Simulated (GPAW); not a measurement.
# Nb3Si (Pm-3m) in GPAW: phonons with PBE

Aim: the phonons of Nb3Si with PBE.

Everything below comes from runs of GPAW 26.7.0. Logs are shortened: lines on timing, memory, paths and dates and some standing lists are left out, and cuts for length are marked. The log counts tension as positive stress, the text compression.

## 1. The structure

It takes space group Pm-3m (No. 221, cubic). Conventional cell: a = 4.220 Å, b = 4.220 Å, c = 4.220 Å, α = 90.00°, β = 90.00°, γ = 90.00°. Around Nb (site symmetry 4/mmm) lie 8 Nb at 2.98 Å and 4 Si at 2.98 Å. Around Si (site symmetry m-3m) lie 12 Nb at 2.98 Å.

## 2. Phonons, PBE

run.py

```python
import json
import numpy as np
from ase import Atoms
from ase.constraints import FixSymmetry
from ase.filters import FrechetCellFilter
from ase.io import read, write
from ase.optimize import BFGS
from phonopy import Phonopy
from phonopy.structure.atoms import PhonopyAtoms
from gpaw import GPAW, PW

atoms = read('POSCAR')

calc = GPAW(mode=PW(600),
            xc='PBE',
            kpts={'size': (5, 5, 5), 'gamma': True},
            occupations={'name': 'fermi-dirac', 'width': 0.05},
            nbands=40,
            convergence={'density': 1e-06, 'eigenstates': 1e-09},
            maxiter=150,
            txt='gpaw.txt')
atoms.calc = calc
atoms.set_constraint(FixSymmetry(atoms))
BFGS(FrechetCellFilter(atoms), trajectory='relax.traj', logfile='-').run(fmax=0.005, steps=40)
atoms.set_constraint()
energy = atoms.get_potential_energy()
forces = atoms.get_forces()
stress = atoms.get_stress()
calc.write('gs.gpw')
write('result.traj', atoms)
print('Cell:', atoms.cell.cellpar().round(4))
print(atoms.get_scaled_positions().round(5))

def force_constants(scale):
    unit = PhonopyAtoms(symbols=atoms.get_chemical_symbols(), cell=atoms.cell[:] * scale**(1 / 3),
                        scaled_positions=atoms.get_scaled_positions())
    ph = Phonopy(unit, supercell_matrix=np.diag([1, 1, 1]), primitive_matrix=np.eye(3), symprec=1e-4)
    ph.generate_displacements(distance=0.03)
    forces = []
    for i, sc in enumerate(ph.supercells_with_displacements):
        a = Atoms(sc.symbols, cell=sc.cell, scaled_positions=sc.scaled_positions, pbc=True)
        c = GPAW(mode=PW(510),
                 xc='PBE',
                 kpts={'size': (5, 5, 5), 'gamma': True},
                 occupations={'name': 'fermi-dirac', 'width': 0.05},
                 nbands=40,
                 convergence={'density': 1e-06, 'eigenstates': 1e-09},
                 maxiter=150,
                 txt=f'disp-{scale:.3f}-{i:02d}.txt')
        a.calc = c
        f = a.get_forces()
        forces.append(f - f.mean(axis=0))
        print(f'displacement {i}: drift', f.mean(axis=0).round(5), flush=True)
    ph.forces = forces
    ph.produce_force_constants()
    ph.symmetrize_force_constants()
    return ph

qpoints = [[0.0, 0.0, 0.0]]
results = {}
for scale in [1.0]:
    ph = force_constants(scale)
    ph.run_qpoints(qpoints)
    nu = ph.qpoints.frequencies * 33.35641  # THz to cm^-1
    results[f'{scale:.3f}'] = nu.tolist()
    for qp, f in zip(qpoints, nu):
        print(scale, np.round(qp, 4), f.round(2))
json.dump(results, open('phonons.json', 'w'))
```

POSCAR

```
Nb3Si
1.0
    4.2200000000      0.0000000000      0.0000000000
    0.0000000000      4.2200000000      0.0000000000
    0.0000000000      0.0000000000      4.2200000000
Nb Si
3 1
Direct
    0.5000000000      0.5000000000      0.0000000000
    0.5000000000      0.0000000000      0.5000000000
    0.0000000000      0.5000000000      0.5000000000
    0.0000000000      0.0000000000      0.0000000000
```

Potentials or basis: GPAW PAW data sets (gpaw-data 1.2.1), pw.

On the command line:

```sh
$ OMP_NUM_THREADS=1 python run.py
```

gpaw.txt:

```text
__  _  _
 | _ |_)|_||  |
 |__||  | ||/\| - 26.7.0

Input parameters:
  mode=PW(ecut=600.0),
  convergence={'density': 1e-06, 'eigenstates': 1e-09},
  kpts=MonkhorstPack(size=(5, 5, 5), gamma=True),
  maxiter=150,
  nbands=40,
  occupations=Occupations(name='fermi-dirac', width=0.05),
  xc=XC(name='PBE')

Diagonalizing LCAO Hamiltonian
Converting LCAO to pw mode
    .---------.
   /|         |
  / |         |
 *  |         |
 | Nb         |
 |  .---------.
 | /  Nbb    /
 |/         /
 Si--------*

Atoms  # Å, Bohr magnetons
|   | symbol |        x |        y |        z |    initial magnetic moments |
|---|--------|----------|----------|----------|-----------------------------|
| 0 |     Nb | 2.110000 | 2.110000 | 0.000000 | ( 0.0000,  0.0000,  0.0000) |
| 1 |     Nb | 2.110000 | 0.000000 | 2.110000 | ( 0.0000,  0.0000,  0.0000) |
| 2 |     Nb | 0.000000 | 2.110000 | 2.110000 | ( 0.0000,  0.0000,  0.0000) |
| 3 |     Si | 0.000000 | 0.000000 | 0.000000 | ( 0.0000,  0.0000,  0.0000) |

Unit cell  # Å
| periodic |        x |        y |        z |  lengths |    angles |
|----------|----------|----------|----------|----------|-----------|
|      yes | 4.220000 | 0.000000 | 0.000000 | 4.220000 | 90.000000 |
|      yes | 0.000000 | 4.220000 | 0.000000 | 4.220000 | 90.000000 |
|      yes | 0.000000 | 0.000000 | 4.220000 | 4.220000 | 90.000000 |

Number of symmetries: 48
Symmetry operations  # r_c * U_cc + t_c -> r_c
|    | kind |            matrix            |
|----|------|------------------------------|
|  0 |  E   |  1, 0, 0,  0, 1, 0,  0, 0, 1 |
|  1 |  σ   |  1, 0, 0,  0, 1, 0,  0, 0,-1 |
|  2 |  σ   |  1, 0, 0,  0, 0, 1,  0, 1, 0 |
|  3 |  C4  |  1, 0, 0,  0, 0, 1,  0,-1, 0 |
|  4 |  C4  |  1, 0, 0,  0, 0,-1,  0, 1, 0 |
|  5 |  σ   |  1, 0, 0,  0, 0,-1,  0,-1, 0 |
|  6 |  σ   |  1, 0, 0,  0,-1, 0,  0, 0, 1 |
|  7 |  C2  |  1, 0, 0,  0,-1, 0,  0, 0,-1 |
|  8 |  σ   |  0, 1, 0,  1, 0, 0,  0, 0, 1 |
[... 236 lines left out ...]
Forces  # eV/Ang
|        x |        y |        z |
|----------|----------|----------|
|  0.00000 | -0.00000 | -0.00000 |  # Nb   0
|  0.00000 | -0.00000 |  0.00000 |  # Nb   1
| -0.00000 |  0.00000 |  0.00000 |  # Nb   2
|  0.00000 |  0.00000 |  0.00000 |  # Si   3

Interpolating wave functions to new cell
    .---------.
   /|         |
  / |         |
 *  |         |
 | Nb         |
 |  .---------.
 | /  Nbb    /
 |/         /
 Si--------*

Atoms  # Å, Bohr magnetons
|   | symbol |        x |        y |        z |    initial magnetic moments |
|---|--------|----------|----------|----------|-----------------------------|
| 0 |     Nb | 2.095803 | 2.095803 | 0.000000 | ( 0.0000,  0.0000,  0.0000) |
| 1 |     Nb | 2.095803 | 0.000000 | 2.095803 | ( 0.0000,  0.0000,  0.0000) |
| 2 |     Nb | 0.000000 | 2.095803 | 2.095803 | ( 0.0000,  0.0000,  0.0000) |
| 3 |     Si | 0.000000 | 0.000000 | 0.000000 | ( 0.0000,  0.0000,  0.0000) |

Unit cell  # Å
| periodic |        x |        y |        z |  lengths |    angles |
|----------|----------|----------|----------|----------|-----------|
|      yes | 4.191605 | 0.000000 | 0.000000 | 4.191605 | 90.000000 |
|      yes | 0.000000 | 4.191605 | 0.000000 | 4.191605 | 90.000000 |
|      yes | 0.000000 | 0.000000 | 4.191605 | 4.191605 | 90.000000 |

Number of symmetries: 48
Symmetry operations  # r_c * U_cc + t_c -> r_c
|    | kind |            matrix            |
|----|------|------------------------------|
|  0 |  E   |  1, 0, 0,  0, 1, 0,  0, 0, 1 |
|  1 |  σ   |  1, 0, 0,  0, 1, 0,  0, 0,-1 |
|  2 |  σ   |  1, 0, 0,  0, 0, 1,  0, 1, 0 |
|  3 |  C4  |  1, 0, 0,  0, 0, 1,  0,-1, 0 |
|  4 |  C4  |  1, 0, 0,  0, 0,-1,  0, 1, 0 |
|  5 |  σ   |  1, 0, 0,  0, 0,-1,  0,-1, 0 |
|  6 |  σ   |  1, 0, 0,  0,-1, 0,  0, 0, 1 |
|  7 |  C2  |  1, 0, 0,  0,-1, 0,  0, 0,-1 |
|  8 |  σ   |  0, 1, 0,  1, 0, 0,  0, 0, 1 |
[... 225 lines left out ...]
No gap
No difference between direct/indirect transitions

Stress tensor  # eV/Ang^3
|         x |         y |        z |
|-----------|-----------|----------|
|  0.086166 | -0.000000 | 0.000000 |
| -0.000000 |  0.086166 | 0.000000 |
|  0.000000 |  0.000000 | 0.086166 |

Forces  # eV/Ang
|       x |       y |        z |
|---------|---------|----------|
| 0.00000 | 0.00000 | -0.00000 |  # Nb   0
| 0.00000 | 0.00000 |  0.00000 |  # Nb   1
| 0.00000 | 0.00000 |  0.00000 |  # Nb   2
| 0.00000 | 0.00000 |  0.00000 |  # Si   3

Interpolating wave functions to new cell

         Nb
            Nb
              Nb
       Si

Atoms  # Å, Bohr magnetons
|   | symbol |         x |         y |        z |    initial magnetic moments |
|---|--------|-----------|-----------|----------|-----------------------------|
| 0 |     Nb |  2.023241 |  2.023241 | 0.000000 | ( 0.0000,  0.0000,  0.0000) |
| 1 |     Nb |  2.023241 | -0.000000 | 2.023241 | ( 0.0000,  0.0000,  0.0000) |
| 2 |     Nb | -0.000000 |  2.023241 | 2.023241 | ( 0.0000,  0.0000,  0.0000) |
| 3 |     Si |  0.000000 |  0.000000 | 0.000000 | ( 0.0000,  0.0000,  0.0000) |

Unit cell  # Å
| periodic |         x |         y |         z |  lengths |    angles |
|----------|-----------|-----------|-----------|----------|-----------|
|      yes |  4.046482 |  0.000000 | -0.000000 | 4.046482 | 90.000000 |
|      yes | -0.000000 |  4.046482 |  0.000000 | 4.046482 | 90.000000 |
|      yes |  0.000000 | -0.000000 |  4.046482 | 4.046482 | 90.000000 |

Number of symmetries: 48
Symmetry operations  # r_c * U_cc + t_c -> r_c
|    | kind |            matrix            |
|----|------|------------------------------|
|  0 |  E   |  1, 0, 0,  0, 1, 0,  0, 0, 1 |
|  1 |  σ   |  1, 0, 0,  0, 1, 0,  0, 0,-1 |
|  2 |  σ   |  1, 0, 0,  0, 0, 1,  0, 1, 0 |
|  3 |  C4  |  1, 0, 0,  0, 0, 1,  0,-1, 0 |
|  4 |  C4  |  1, 0, 0,  0, 0,-1,  0, 1, 0 |
|  5 |  σ   |  1, 0, 0,  0, 0,-1,  0,-1, 0 |
|  6 |  σ   |  1, 0, 0,  0,-1, 0,  0, 0, 1 |
|  7 |  C2  |  1, 0, 0,  0,-1, 0,  0, 0,-1 |
|  8 |  σ   |  0, 1, 0,  1, 0, 0,  0, 0, 1 |
[... 225 lines left out ...]
No gap
No difference between direct/indirect transitions

Stress tensor  # eV/Ang^3
|         x |         y |         z |
|-----------|-----------|-----------|
| -0.014013 |  0.000000 |  0.000000 |
|  0.000000 | -0.014013 |  0.000000 |
|  0.000000 |  0.000000 | -0.014013 |

Forces  # eV/Ang
|        x |        y |        z |
|----------|----------|----------|
|  0.00000 |  0.00000 | -0.00000 |  # Nb   0
| -0.00000 | -0.00000 | -0.00000 |  # Nb   1
| -0.00000 |  0.00000 |  0.00000 |  # Nb   2
| -0.00000 |  0.00000 | -0.00000 |  # Si   3
[... 8 lines left out ...]
Atoms  # Å, Bohr magnetons
|   | symbol |        x |        y |        z |    initial magnetic moments |
|---|--------|----------|----------|----------|-----------------------------|
| 0 |     Nb | 2.032361 | 2.032361 | 0.000000 | ( 0.0000,  0.0000,  0.0000) |
| 1 |     Nb | 2.032361 | 0.000000 | 2.032361 | ( 0.0000,  0.0000,  0.0000) |
| 2 |     Nb | 0.000000 | 2.032361 | 2.032361 | ( 0.0000,  0.0000,  0.0000) |
| 3 |     Si | 0.000000 | 0.000000 | 0.000000 | ( 0.0000,  0.0000,  0.0000) |

Unit cell  # Å
| periodic |         x |        y |        z |  lengths |    angles |
|----------|-----------|----------|----------|----------|-----------|
|      yes |  4.064723 | 0.000000 | 0.000000 | 4.064723 | 90.000000 |
|      yes |  0.000000 | 4.064723 | 0.000000 | 4.064723 | 90.000000 |
|      yes | -0.000000 | 0.000000 | 4.064723 | 4.064723 | 90.000000 |

Number of symmetries: 48
Symmetry operations  # r_c * U_cc + t_c -> r_c
|    | kind |            matrix            |
|----|------|------------------------------|
|  0 |  E   |  1, 0, 0,  0, 1, 0,  0, 0, 1 |
|  1 |  σ   |  1, 0, 0,  0, 1, 0,  0, 0,-1 |
|  2 |  σ   |  1, 0, 0,  0, 0, 1,  0, 1, 0 |
|  3 |  C4  |  1, 0, 0,  0, 0, 1,  0,-1, 0 |
|  4 |  C4  |  1, 0, 0,  0, 0,-1,  0, 1, 0 |
|  5 |  σ   |  1, 0, 0,  0, 0,-1,  0,-1, 0 |
|  6 |  σ   |  1, 0, 0,  0,-1, 0,  0, 0, 1 |
|  7 |  C2  |  1, 0, 0,  0,-1, 0,  0, 0,-1 |
|  8 |  σ   |  0, 1, 0,  1, 0, 0,  0, 0, 1 |
[... 228 lines left out ...]
Stress tensor  # eV/Ang^3
|        x |        y |        z |
|----------|----------|----------|
| 0.001348 | 0.000000 | 0.000000 |
| 0.000000 | 0.001348 | 0.000000 |
| 0.000000 | 0.000000 | 0.001348 |

Forces  # eV/Ang
|        x |       y |       z |
|----------|---------|---------|
|  0.00000 | 0.00000 | 0.00000 |  # Nb   0
|  0.00000 | 0.00000 | 0.00000 |  # Nb   1
|  0.00000 | 0.00000 | 0.00000 |  # Nb   2
| -0.00000 | 0.00000 | 0.00000 |  # Si   3

Interpolating wave functions to new cell
[... 6 lines left out ...]
Atoms  # Å, Bohr magnetons
|   | symbol |        x |        y |        z |    initial magnetic moments |
|---|--------|----------|----------|----------|-----------------------------|
| 0 |     Nb | 2.031550 | 2.031550 | 0.000000 | ( 0.0000,  0.0000,  0.0000) |
| 1 |     Nb | 2.031550 | 0.000000 | 2.031550 | ( 0.0000,  0.0000,  0.0000) |
| 2 |     Nb | 0.000000 | 2.031550 | 2.031550 | ( 0.0000,  0.0000,  0.0000) |
| 3 |     Si | 0.000000 | 0.000000 | 0.000000 | ( 0.0000,  0.0000,  0.0000) |

Unit cell  # Å
| periodic |         x |        y |        z |  lengths |    angles |
|----------|-----------|----------|----------|----------|-----------|
|      yes |  4.063099 | 0.000000 | 0.000000 | 4.063099 | 90.000000 |
|      yes |  0.000000 | 4.063099 | 0.000000 | 4.063099 | 90.000000 |
|      yes | -0.000000 | 0.000000 | 4.063099 | 4.063099 | 90.000000 |

Number of symmetries: 48
Symmetry operations  # r_c * U_cc + t_c -> r_c
|    | kind |            matrix            |
|----|------|------------------------------|
|  0 |  E   |  1, 0, 0,  0, 1, 0,  0, 0, 1 |
|  1 |  σ   |  1, 0, 0,  0, 1, 0,  0, 0,-1 |
|  2 |  σ   |  1, 0, 0,  0, 0, 1,  0, 1, 0 |
|  3 |  C4  |  1, 0, 0,  0, 0, 1,  0,-1, 0 |
|  4 |  C4  |  1, 0, 0,  0, 0,-1,  0, 1, 0 |
|  5 |  σ   |  1, 0, 0,  0, 0,-1,  0,-1, 0 |
|  6 |  σ   |  1, 0, 0,  0,-1, 0,  0, 0, 1 |
|  7 |  C2  |  1, 0, 0,  0,-1, 0,  0, 0,-1 |
|  8 |  σ   |  0, 1, 0,  1, 0, 0,  0, 0, 1 |
[... 223 lines left out ...]
No gap
No difference between direct/indirect transitions

Stress tensor  # eV/Ang^3
|        x |         y |         z |
|----------|-----------|-----------|
| 0.000015 |  0.000000 |  0.000000 |
| 0.000000 |  0.000015 | -0.000000 |
| 0.000000 | -0.000000 |  0.000015 |

Forces  # eV/Ang
|        x |        y |        z |
|----------|----------|----------|
| -0.00000 | -0.00000 |  0.00000 |  # Nb   0
|  0.00000 | -0.00000 | -0.00000 |  # Nb   1
|  0.00000 |  0.00000 |  0.00000 |  # Nb   2
|  0.00000 |  0.00000 |  0.00000 |  # Si   3

# Writing to gs.gpw (mode='')
```

Wall time 3.2 min (1 thread of Arm Neoverse V1, shared host); peak memory 0.32 GiB.

What came out:

```yaml
Free_energy: -37.5527 eV
Relaxed_volume: 16.77 Å³/atom
Relaxed_cell: a = 4.063 Å, b = 4.063 Å, c = 4.063 Å, α = 90.00°, β = 90.00°, γ = 90.00°
Space_group_after_relaxing_to_0.05_Å: Pm-3m (No. 221)
Pressure_after_relaxing: 0.0 GPa
Band_gap_on_the_k_mesh: none (metal or under the smearing width)
Highest_phonon_frequency_at_Γ: 275 cm⁻¹
```

Final structure:
```xyz
4
Lattice="4.0631 0.0000 0.0000 0.0000 4.0631 0.0000 0.0000 0.0000 4.0631" Properties=species:S:1:pos:R:3 pbc="T T T"
Nb    2.0315    2.0315    0.0000
Nb    2.0315    0.0000    2.0315
Nb    0.0000    2.0315    2.0315
Si    0.0000    0.0000    0.0000
```

Phonon frequencies in cm⁻¹ (negative: imaginary):
| q point | frequencies |
| --- | --- |
| (0.000, 0.000, 0.000) | 0 0 0 210 210 210 237 237 237 275 275 275 |

Caveat: the cutoff is short for stress and forces, so pressures can be off by a GPa or more.
